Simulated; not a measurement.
## Mo2C: pressure against volume

Reference cell: an entry of the Crystallography Open Database (COD), its atoms then relaxed with PBE in this cell.

Space group Pbcn (No. 60); a = 4.7350, b = 6.0250, c = 5.2100 Å.

| site | Wyckoff | site symmetry | x | y | z |
| --- | --- | --- | --- | --- | --- |
| Mo | 8d | 1 | 0.2455 | 0.1221 | 0.0796 |
| C | 4c | .2. | 0.0000 | 0.3770 | 0.2500 |

One atom of each set is listed.

All values are calculated (DFT, PBE, plane waves and PAW, scalar-relativistic, 420 eV cutoff, Γ-centred 9×7×9 k-points, Fermi–Dirac smearing 0.05 eV), not measured.

The cell is scaled uniformly, and the ions relax again at each size.

```
V/V₀  pressure (GPa)
0.94            24.8
0.96            16.7
0.98             9.5
1.00               ?
1.02            -2.8
1.04            -8.0
1.06           -12.6
```

Task: Estimate the row at V/V₀ = 1.00 and the bulk modulus.

Result: pressure (GPa): 3.0. Worked: a parabola in ln(V/V₀) through the other 6 rows gives 3.0 GPa there. It crosses zero pressure at V/V₀ = 1.010, the equilibrium volume of this functional, where the bulk modulus is B = −dP/d ln V = 295 GPa. The shape of the cell is held, so in this non-cubic crystal both values are those of uniform scaling, and B is an upper bound to the hydrostatic one.

Timing: 7 timed runs behind this (inputs of 12 atoms) took 21 to 35 s of wall time each (median 24 s), on 4 threads of Intel Xeon 6975P-C (Granite Rapids). Launch command: `dft run input.yaml --threads 4 --pin off --max-ram 8192MiB --backend cpu --events-out ev --progress --plain --runs-dir out`. The hosts were shared, so the times are rough. The program was a development build.
